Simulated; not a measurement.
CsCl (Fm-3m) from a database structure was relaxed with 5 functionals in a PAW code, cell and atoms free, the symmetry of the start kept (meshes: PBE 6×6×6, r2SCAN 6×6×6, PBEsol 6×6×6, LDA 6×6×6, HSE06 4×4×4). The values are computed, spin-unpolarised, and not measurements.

The PBEsol result:
```cif
data_structure
_symmetry_space_group_name_H-M 'Fm-3m'
_symmetry_Int_Tables_number 225
_cell_length_a 6.8997
_cell_length_b 6.8997
_cell_length_c 6.8997
_cell_angle_alpha 90.000
_cell_angle_beta 90.000
_cell_angle_gamma 90.000
_cell_volume 328.46
loop_
_atom_site_label
_atom_site_type_symbol
_atom_site_symmetry_multiplicity
_atom_site_Wyckoff_symbol
_atom_site_fract_x
_atom_site_fract_y
_atom_site_fract_z
_atom_site_occupancy
Cs1 Cs 4 a 0.00000 0.00000 0.00000 1
Cl1 Cl 4 b 0.50000 0.00000 0.00000 1
```

The symmetry is Fm-3m (No. 225, cubic); a = 6.900 Å in the conventional setting, 41.06 Å³ an atom. Cs has 6 Cl at 3.45 Å; Cl has 6 Cs at 3.45 Å.

(1) Order the functionals by the relaxed volume, smallest first.
A. HSE06
B. PBEsol
C. LDA
D. r2SCAN
E. PBE

(2) How does the cell change with r2SCAN?

(3) How does the cell change with HSE06?

(4) Held at the r2SCAN cell, what mean stress do LDA and PBE find, and does its sign point to their own minimum?

Answers

(1) C (38.23 Å³/atom), B (41.06 Å³/atom), D (42.95 Å³/atom), A (43.62 Å³/atom), E (44.27 Å³/atom).

(2) a = 7.004 Å; the volume differs by +4.6 % from PBEsol's. Cs has 6 Cl at 3.50 Å; Cl has 6 Cs at 3.50 Å.

(3) a = 7.040 Å; the volume differs by +6.2 % from PBEsol's. Cs has 6 Cl at 3.52 Å; Cl has 6 Cs at 3.52 Å.

(4) Yes. LDA -1.66 GPa, and its relaxed volume is -11.0 % from r2SCAN's; PBE +0.41 GPa, and its relaxed volume is +3.1 % from r2SCAN's. Compression counts positive, so a positive stress asks for a larger cell.

Wall-clock times with 2 atoms in the input: LDA single point, 0.95 s; PBE band structure, 1.6 s; PBE relaxation, 2.6 s; PBEsol relaxation, 3.4 s; LDA relaxation, 3.7 s; r2SCAN relaxation, 7.4 s; HSE06 relaxation, 44 s. They ran on 2 threads of Arm Neoverse V1. Launch command: `dft run input.yaml --threads 2 --pin off --max-ram 2211MiB --backend cpu --events-out ev --progress --plain --runs-dir out`. This isn't a like-for-like benchmark. The hosts were shared with other jobs. The program was a development build.
